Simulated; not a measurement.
**SiS2: strain energy, fitted**

SiS2, I-42d, a = 5.500 Å, c = 8.608 Å. The structure is a COD entry; whether it is the stable form wasn't checked. The program: PBEsol, PAW, 420 eV, Γ-centred 4×4×4 mesh on 12 atoms, Gaussian smearing 0.02 eV; no spin polarisation. Series: biaxial strain in the a-b plane, c and atoms relaxed; x is the strain in per cent. y is the free energy over the unstrained cell, V0 = 21.701 Å³/atom.

```tsv
x (%)	y (meV/atom)
-4.5	?
-3.0	2.66
-1.5	0.69
0.0	0.00
1.5	0.65
3.0	2.72
4.5	6.25
```

Fit y = c2 x² + c3 x³ to the other rows, turn c2 into a modulus, and predict the missing energy.

Least squares on the rows shown. y = 0.3002 x² + 0.001738 x³. In eV per unit strain² c2 is 3.002; M is the biaxial modulus (E = M V0 ε²): 3.002 × 160.2 / (21.701) = 22 GPa. The unstrained cell keeps some stress along the strain, worth a slope of -0.02 meV/atom per %, which the form leaves out. At x = -4.5 the fit asked for gives 5.92 meV/atom. The run gave 5.92 meV/atom, the same to the digits shown.

Time and hardware: 14 of the runs behind this (inputs of 12 atoms) needed 9 s to 1.9 min of wall time each (median 72 s), on one thread of Arm Neoverse V2 or Intel Xeon Platinum 8488C (Sapphire Rapids). The hosts were shared, and the program was a development build.
